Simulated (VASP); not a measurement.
The system is SnS.

```
Sn S
1.0
     0.00000    2.87276    2.87276
     2.87276    0.00000    2.87276
     2.87276    2.87276    0.00000
Sn S
1 1
Direct
  0.50000 0.50000 0.50000
  0.00000 0.00000 0.00000
```

Measurements of this composition are mostly on another form, of space group No. 62.

- Program: VASP 6.6.1
- Task: relaxation of cell and atoms
- Functional: HSE06
- Potentials or basis: VASP PAW PBE potentials, release 64 (Sn_d, S)
- Cutoff: 520 eV
- k mesh: 6 × 6 × 6
- Occupations: gaussian, width 0.03 eV
- Spin: no spin polarisation

At the start: pressure 1.4 GPa; volume 23.71 Å³/atom.

**Question.** Where does the relaxation end?

**Answer.** Over 3 steps the energy falls by 2.4 meV/atom and the volume is 24.25 Å³/atom (+2.3 %); space group Fm-3m (No. 225, to 0.05 Å).

Step by step:
```tsv
step	energy change (eV)	largest force (eV/Å)	pressure (GPa)	volume (Å³)
1	0.0000	0.0000	1.41	47.42
2	-0.0043	0.0000	-0.43	48.87
3	-0.0047	0.0000	0.02	48.51
```

Final structure:
```
CELL_PARAMETERS angstrom
0.00000 2.89466 2.89466
2.89466 0.00000 2.89466
2.89466 2.89466 0.00000
ATOMIC_POSITIONS crystal
Sn 0.50000 0.50000 0.50000
S 0.00000 0.00000 0.00000
```

Caveat: the PAW data sets were made with another functional, which shifts forces and pressure a little.

The HSE06 cell relaxation behind this (2 atoms in its input) needed 14 min (wall time) on 4 MPI ranks of Intel Xeon 6975P-C (Granite Rapids). Launch command: `mpirun -np 4 vasp_std > vasp.out`. The host was shared with other jobs, which can slow a run.
